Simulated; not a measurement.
Theory: DFT r2SCAN, scalar-relativistic, plane waves, PAW.

Structure of Hf$_{2}$Pd:

```yaml
crystal:
  lattice:
    - [-1.63433, 1.63433, 5.41140]
    - [1.63433, -1.63433, 5.41140]
    - [1.63433, 1.63433, -5.41140]
  atoms:
    - { symbol: Hf, position: [0.34195, 0.34195, 0.00000] }
    - { symbol: Hf, position: [0.65805, 0.65805, 0.00000] }
    - { symbol: Pd, position: [0.00000, 0.00000, 0.00000] }
```

Cutoff 500 eV; k points 18×18×18 on the computed 3-atom cell (Γ-centred); Gaussian smearing, width 0.10 eV; no spin polarisation.

Levels along Γ–X–P–N–Γ–M–S | S0–Γ | X–R | G–M, in eV from the Fermi level, sorted by energy at each point. Points in fractions of the primitive reciprocal vectors: Γ (0.000 0.000 0.000), X (0.000 0.000 0.500), P (0.250 0.250 0.250), N (0.000 0.500 0.000), M (0.500 0.500 -0.500), S (0.273 0.727 -0.273), S0 (-0.273 0.273 0.273), R (-0.046 0.046 0.500), G (0.500 0.500 -0.046).
```csv
point,"k (1/Å, with 2π)",band 32,band 33,band 34,band 35,band 36,band 37,band 38
Γ,0.000,-3.39,-3.07,-1.70,0.41,1.78,2.48,2.48
-,0.194,-3.15,-2.92,-1.54,0.18,1.75,2.12,2.44
-,0.388,-3.38,-2.25,-1.19,-0.37,1.64,1.65,2.23
-,0.583,-3.69,-1.54,-0.91,-0.88,1.39,1.56,1.95
-,0.777,-3.63,-1.27,-1.15,-0.71,0.96,1.33,2.11
-,0.971,-2.91,-1.61,-1.00,-0.65,0.35,0.85,2.89
-,1.165,-2.22,-2.12,-0.94,-0.64,-0.31,0.99,3.07
X,1.359,-2.22,-1.90,-1.08,-0.68,-0.63,1.30,3.10
-,1.401,-2.22,-1.90,-1.08,-0.82,-0.49,1.28,3.12
-,1.442,-2.22,-1.88,-1.08,-0.97,-0.32,1.23,3.15
-,1.484,-2.22,-1.84,-1.11,-1.08,-0.15,1.14,3.21
-,1.525,-2.22,-1.79,-1.24,-1.09,0.03,1.02,3.28
-,1.567,-2.22,-1.73,-1.36,-1.09,0.21,0.88,3.36
-,1.608,-2.22,-1.66,-1.47,-1.09,0.39,0.73,3.41
P,1.649,-2.22,-1.57,-1.57,-1.09,0.56,0.56,3.44
-,1.787,-2.22,-1.58,-1.49,-1.02,0.31,0.64,3.40
-,1.924,-2.13,-1.57,-1.25,-0.99,-0.27,0.82,3.13
-,2.061,-2.13,-1.54,-1.01,-0.91,-0.77,0.97,2.62
-,2.199,-2.48,-1.50,-1.02,-0.87,-0.43,1.08,2.08
-,2.336,-3.00,-1.45,-0.98,-0.65,0.01,1.18,1.69
-,2.473,-3.44,-1.40,-0.93,-0.46,0.38,1.30,1.58
N,2.611,-3.58,-1.38,-0.91,-0.40,0.52,1.39,1.66
-,2.754,-3.52,-1.45,-1.01,-0.20,0.57,1.45,1.69
-,2.897,-3.53,-1.64,-0.98,-0.25,0.92,1.64,1.80
-,3.041,-3.48,-1.94,-0.92,-0.43,1.40,1.75,1.94
-,3.184,-3.38,-2.32,-1.11,-0.30,1.67,1.88,2.04
-,3.328,-3.22,-2.74,-1.38,0.01,1.77,1.99,2.19
-,3.471,-3.11,-3.10,-1.61,0.30,1.76,2.29,2.39
Γ,3.615,-3.39,-3.07,-1.70,0.41,1.78,2.48,2.48
-,3.698,-3.39,-3.07,-1.66,0.41,1.74,2.36,2.36
-,3.780,-3.39,-3.07,-1.57,0.41,1.65,2.13,2.13
-,3.863,-3.39,-3.06,-1.42,0.41,1.50,1.91,1.91
-,3.946,-3.40,-3.06,-1.25,0.41,1.33,1.72,1.72
-,4.029,-3.40,-3.06,-1.07,0.41,1.15,1.59,1.59
-,4.112,-3.40,-3.05,-0.93,0.40,1.01,1.50,1.50
M,4.195,-3.41,-3.05,-0.88,0.40,0.95,1.48,1.48
-,4.320,-3.40,-3.10,-0.88,0.40,1.03,1.49,1.55
-,4.445,-3.35,-3.22,-0.88,0.39,1.24,1.51,1.77
-,4.569,-3.38,-3.21,-0.86,0.36,1.46,1.47,2.03
-,4.694,-3.54,-2.92,-0.80,0.30,1.31,1.49,2.19
-,4.819,-3.58,-2.50,-0.71,0.11,1.09,1.23,2.07
-,4.944,-3.61,-2.02,-0.68,-0.23,0.90,1.01,1.81
S,5.069,-3.37,-1.61,-1.01,-0.16,0.60,1.09,1.58
S0,5.069,-3.37,-1.61,-1.01,-0.16,0.60,1.09,1.58
-,5.218,-3.23,-1.32,-1.31,0.18,0.27,1.32,1.44
-,5.368,-3.37,-1.27,-1.24,-0.33,0.82,1.48,1.64
-,5.518,-3.48,-1.45,-1.00,-0.78,1.38,1.69,1.78
-,5.668,-3.42,-2.00,-1.07,-0.59,1.70,1.89,1.95
-,5.818,-3.24,-2.59,-1.36,-0.12,1.82,1.91,2.23
-,5.968,-3.12,-3.06,-1.60,0.27,1.77,2.28,2.41
Γ,6.117,-3.39,-3.07,-1.70,0.41,1.78,2.48,2.48
X,6.117,-2.22,-1.90,-1.08,-0.68,-0.63,1.30,3.10
-,6.135,-2.23,-1.90,-1.08,-0.69,-0.63,1.30,3.10
-,6.153,-2.25,-1.87,-1.09,-0.69,-0.64,1.30,3.11
-,6.171,-2.29,-1.84,-1.10,-0.70,-0.65,1.29,3.11
-,6.188,-2.33,-1.81,-1.13,-0.72,-0.66,1.29,3.12
-,6.206,-2.35,-1.76,-1.16,-0.73,-0.67,1.28,3.13
-,6.224,-2.34,-1.72,-1.20,-0.74,-0.68,1.27,3.13
R,6.241,-2.33,-1.68,-1.25,-0.75,-0.70,1.26,3.14
G,6.241,-2.33,-1.68,-1.25,-0.75,-0.70,1.26,3.14
-,6.418,-2.32,-2.11,-1.26,-0.83,-0.71,1.09,2.97
-,6.594,-3.16,-2.57,-0.97,-0.51,-0.44,0.97,2.42
-,6.771,-3.84,-2.86,-0.88,0.02,0.29,1.03,2.01
-,6.947,-3.66,-3.05,-0.89,0.34,1.21,1.38,2.20
-,7.124,-3.37,-3.22,-0.90,0.39,1.37,1.55,2.19
-,7.300,-3.35,-3.14,-0.89,0.40,1.11,1.45,1.68
M,7.477,-3.41,-3.05,-0.88,0.40,0.95,1.48,1.48
```

Spin-orbit coupling is left out, which matters for the bands of heavy elements.

Cost: 1 run of about 8.5 core-minutes, on Arm Neoverse V1 (shared hosts).